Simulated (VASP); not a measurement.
# CdI₂: convergence, self-consistent run

CdI₂, P3m1 (no. 156), 3 atoms in the cell. VdW-DF2; PAW potentials I, Cd (PBE set). VASP 6.6.1. The cell is changed on purpose: last atom moved by 0.05 Å along z, cell strained by +1.0% along z.

Wanted: energy within 2 meV/atom.

What the run is for: energy.

POSCAR:
```
CdI2
1.0
    4.2440000000      0.0000000000      0.0000000000
   -2.1220000000      3.6754118137      0.0000000000
    0.0000000000      0.0000000000      6.9275900000
I Cd
2 1
Direct
    0.6666666700      0.3333333300      0.7508000000
    0.3333333300      0.6666666700      0.2492000000
    0.0000000000      0.0000000000      0.0072896900
```

The series start from Plane-wave cutoff (eV): 360; k-point mesh: 6 × 6 × 4; Precision mode (PREC): Accurate; Electronic threshold (eV): 1e-6; Bands in all (NBANDS): 24; Aspherical gradient terms in the spheres (LASPH): yes; Electronic algorithm: ALGO=Normal; Delay and inner steps: defaults; Placing of the Fermi level (EFERMI): EFERMI=MIDGAP. Each series keeps the choices made before it, and each single choice may use up half of a tolerance.

## Plane-wave cutoff (eV)

| Plane-wave cutoff (eV) | Energy less reference (meV/atom) | SCF iterations |
|---|---|---|
| 220 | 75.0 | 13 |
| 280 | -0.9 | 12 |
| 320 | -3.3 | 13 |
| 360 | -1.7 | 12 |
| 410 | -0.5 | 12 |
| 480 | -0.5 | 12 |
| 580 | -0.5 | 12 |
| 720 (reference) | 0.0 | 12 |

## k-point mesh

| k-point mesh | Energy less reference (meV/atom) | SCF iterations |
|---|---|---|
| 2 × 2 × 1 | 271.5 | 13 |
| 3 × 3 × 2 | 47.8 | 12 |
| 4 × 4 × 2 | 8.7 | 12 |
| 5 × 5 × 3 | 2.4 | 12 |
| 6 × 6 × 4 | 0.5 | 12 |
| 8 × 8 × 4 | 0.1 | 12 |
| 9 × 9 × 5 | 0.0 | 12 |
| 12 × 12 × 7 (reference) | 0.0 | 12 |

## Precision mode (PREC)

| Precision mode (PREC) | Energy less reference (meV/atom) | SCF iterations |
|---|---|---|
| SingleN | -2.0 | 12 |
| Normal | 0.0 | 12 |
| Accurate (reference) | 0.0 | 12 |

## Electronic threshold (eV)

| Electronic threshold (eV) | Energy less reference (meV/atom) | SCF iterations | Time (s) |
|---|---|---|---|
| 0.001 | 0.0 | 9 | 29 |
| 0.0001 | 0.0 | 11 | 37 |
| 1e-5 | 0.0 | 12 | 43 |
| 1e-6 | 0.0 | 12 | 41 |
| 1e-7 | 0.0 | 15 | 51 |
| 1e-8 (reference) | 0.0 | 17 | 62 |

## Bands in all (NBANDS)

| Bands in all (NBANDS) | Energy less reference (meV/atom) | SCF iterations |
|---|---|---|
| 14 | 0.0 | 9 |
| 15 | 0.0 | 9 |
| 17 | 0.0 | 9 |
| 19 | 0.0 | 9 |
| 24 | 0.0 | 9 |
| 35 (reference) | 0.0 | 9 |

## Aspherical gradient terms in the spheres (LASPH)

| Aspherical gradient terms in the spheres (LASPH) | Energy less reference (meV/atom) | SCF iterations | Time (s) |
|---|---|---|---|
| yes | 0.0 | 9 | 27 |
| no | -0.8 | 9 | 24 |

## Electronic algorithm

| Electronic algorithm | Energy less reference (meV/atom) | SCF iterations | Time (s) |
|---|---|---|---|
| ALGO=Normal | 0.0 | 9 | 27 |
| ALGO=Fast | 0.0 | 9 | 26 |
| ALGO=VeryFast | 0.0 | 16 | 28 |
| ALGO=All ISEARCH=1 | 0.0 | 11 | 48 |
| ALGO=All ISEARCH=0 | 0.0 | 11 | 49 |
| ALGO=Damped TIME=0.4 | 0.1 | 18 | 53 |
| ALGO=Damped TIME=0.1 | 0.4 | 32 | 97 |

## Delay and inner steps

| Delay and inner steps | Energy less reference (meV/atom) | SCF iterations | Time (s) |
|---|---|---|---|
| defaults | 0.0 | 9 | 27 |
| NELMDL=-2 | -0.3 | 7 | 28 |
| NELMDL=-8 | 0.0 | 12 | 27 |
| NELMDL=-12 | 0.0 | 16 | 29 |
| NRMM=2 | 0.0 | 9 | 29 |
| NRMM=6 | 0.0 | 9 | 26 |
| WEIMIN=0.001 | 0.0 | 9 | 26 |

## Placing of the Fermi level (EFERMI)

| Placing of the Fermi level (EFERMI) | Energy less reference (meV/atom) | SCF iterations | Time (s) |
|---|---|---|---|
| EFERMI=MIDGAP | 0.0 | 9 | 27 |
| EFERMI=LEGACY | 0.0 | 9 | 26 |

## Question

The rows run from the loosest to the tightest (no order: aspherical gradient terms in the spheres, electronic algorithm, delay and inner steps, placing of the Fermi level). For each series: choose the loosest value from which every tighter one stays within half of the tolerance; where there is no order, keep the first row unless others stay within half of the tolerance and take at least 30 % less time, and then take the fastest.

## Answer

- Plane-wave cutoff (eV): 410
- k-point mesh: 6 × 6 × 4
- Precision mode (PREC): Normal
- Electronic threshold (eV): 0.001
- Bands in all (NBANDS): 14
- Aspherical gradient terms in the spheres (LASPH): yes
- Electronic algorithm: ALGO=Normal
- Delay and inner steps: defaults
- Placing of the Fermi level (EFERMI): EFERMI=MIDGAP

## All choices together

| Input | Energy less reference (meV/atom) |
|---|---|
| the program's defaults (naive) | 7.5 |
| chosen settings | 0.0 |
| reference settings throughout | 0.0 |

The tolerance is met.

## The input

INCAR:
```
AGGAC = 0.0
ALGO = Normal
EDIFF = 0.001
EFERMI = MIDGAP
ENCUT = 410
GGA = ML
GGA_COMPAT = F
ISIF = 2
ISMEAR = 0
LASPH = T
LCHARG = F
LREAL = F
LUSE_VDW = T
LWAVE = F
NBANDS = 14
NELM = 120
PREC = Normal
SIGMA = 0.03
ZAB_VDW = -1.8867
```

KPOINTS:
```
Automatic mesh
0
Gamma
  6 6 4
  0 0 0
```

Commands:
```
cat potpaw_PBE.64/I/POTCAR potpaw_PBE.64/Cd/POTCAR > POTCAR
mpirun -np 1 vasp_std > vasp.out
```

The chosen input took VASP 6.6.1 27 s on 1 core (Intel Xeon Platinum 8259CL @ 2.50GHz (Skylake/Cascade Lake)), a shared host.

## An input that fails: cutoff far too low

It runs to its end, but against the unchanged starting input it is off by 24109.7 meV/atom in the energy.

Changes against the starting input:
```
- NELM = 120
- ENCUT = 360
+ NELM = 71
+ ENCUT = 100
```
